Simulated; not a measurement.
# InSb: the cost of one run

Method: DFT PBE, scalar-relativistic.

### 1 Starting point

Symmetry: F-43m, No. 216, cubic system. Conventional cell: a = 6.478 Å, b = 6.478 Å, c = 6.478 Å, α = 90.00°, β = 90.00°, γ = 90.00°. Around In (site symmetry -43m) lie 4 Sb at 2.81 Å. Sb (site symmetry -43m) is surrounded by 4 In at 2.81 Å.

Structure file:

```
In Sb
1.0
     0.00000    3.23910    3.23910
     3.23910    0.00000    3.23910
     3.23910    3.23910    0.00000
In Sb
1 1
Direct
  0.00000 0.00000 0.00000
  0.75000 0.75000 0.75000
```

Atoms are numbered in the order of the input: In1, Sb2.

### 2 After the deformation

Space group F-43m before, R3m after.

### 3 All-electron LAPW

input.yaml reads:

```yaml
crystal:
  lattice:
    - [-0.097173, 3.1905135, 3.1905135]
    - [3.1905135, -0.097173, 3.1905135]
    - [3.1905135, 3.1905135, -0.097173]
  atoms:
    - { symbol: In, position: [0.0, 0.0, 0.0] }
    - { symbol: Sb, position: [0.75, 0.75, 0.75] }
kpoints:
  mp_grid: { grid: [10, 10, 10] }
  band_path:
    path:
      - [0.0, 0.0, 0.0]
      - [0.5, 0.5, 0.5]
      - [0.2579113083, 0.5, 0.7420886917]
      - [-0.2579113083, 0.2579113083, 0.5]
      - [0.0, 0.0, 0.5]
      - [0.0, 0.0, 0.0]
      - [-0.3789556542, 0.0, 0.3789556542]
      - [0.0, 0.3789556542, 0.6210443458]
      - [0.0, 0.5, 0.5]
    npoints: 5
scf:
  occupations: { method: fermi_dirac, width: 0.03 }
hamiltonian:
  xc: pbe
  pseudopotentials: { kind: all_electron, lapw: { basis_error: 0.00025 } }
output:
  forces: true
  stress: true
  eigenvalues: true
```

Command:

```console
dft run input.yaml --threads 1 --pin off --max-ram 3072MiB --backend cpu --events-out ev --progress --plain --runs-dir out
```

Q: Estimate wall time and peak memory on 1 thread of Arm Neoverse V2, shared host.

About 1.8 min, with a peak of 0.66 GiB.
